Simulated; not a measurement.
The system is InP.

```
In P
1.0
     4.16811    0.00000    0.00000
    -2.08406    3.60969    0.00000
     0.00000    0.00000    6.83999
In P
2 2
Direct
  0.33333 0.66667 0.00020
  0.66667 0.33333 0.50020
  0.33333 0.66667 0.37480
  0.66667 0.33333 0.87480
```

Measurements of this composition are mostly on another form, of space group No. 216.

| Property | Result |
| --- | --- |
| Program | unnamed code |
| Task | relaxation of cell and atoms |
| Functional | RPBE |
| Potentials or basis | built-in PAW |
| Cutoff | 420 eV (not typed: the program's choice for these potentials) |
| k mesh | 7 × 7 × 4 |
| Occupations | fermi-dirac, width 0.05 eV |
| Spin | no spin polarisation |

At the start: volume 25.73 Å³/atom.

Where does the relaxation end?

It ends after 5 steps and the volume is 27.23 Å³/atom (+5.8 %); space group P6_3mc (No. 186, to 0.05 Å).

The path:
```csv
step,energy change (eV),largest force (eV/Å),volume (Å³)
1,0.0000,0.0010,102.91
2,-0.0588,0.0025,109.98
3,-0.0608,0.0014,109.02
4,-0.0608,0.0009,108.92
5,-0.0623,0.0009,108.92
```

Final structure:
```xyz
4
Lattice="4.2492 0.0000 0.0000 -2.1246 3.6799 0.0000 0.0000 0.0000 6.9655" Properties=species:S:1:pos:R:3 pbc="T T T"
In    0.0000    2.4533    0.0001
In    2.1246    1.2266    3.4828
P     0.0000    2.4533    2.6120
P     2.1246    1.2266    6.0947
```

Caveat: the plane-wave basis is chosen anew once the cell has moved, so the energies of steps on either side of that aren't comparable; the PAW data sets come from PBE, with cores solved anew for the run's functional, which leaves a small shift of forces and pressure.

The RPBE cell relaxation behind this (4 atoms in its input) took 20 s (wall time) on 2 threads of Intel Xeon at 2.7 GHz, with a peak memory of 0.42 GiB. Launch command: `dft run input.yaml --threads 2 --pin off --max-ram 5632MiB --backend cpu --events-out ev --progress --plain --runs-dir out`. The host was shared with other jobs. The program was a development build.
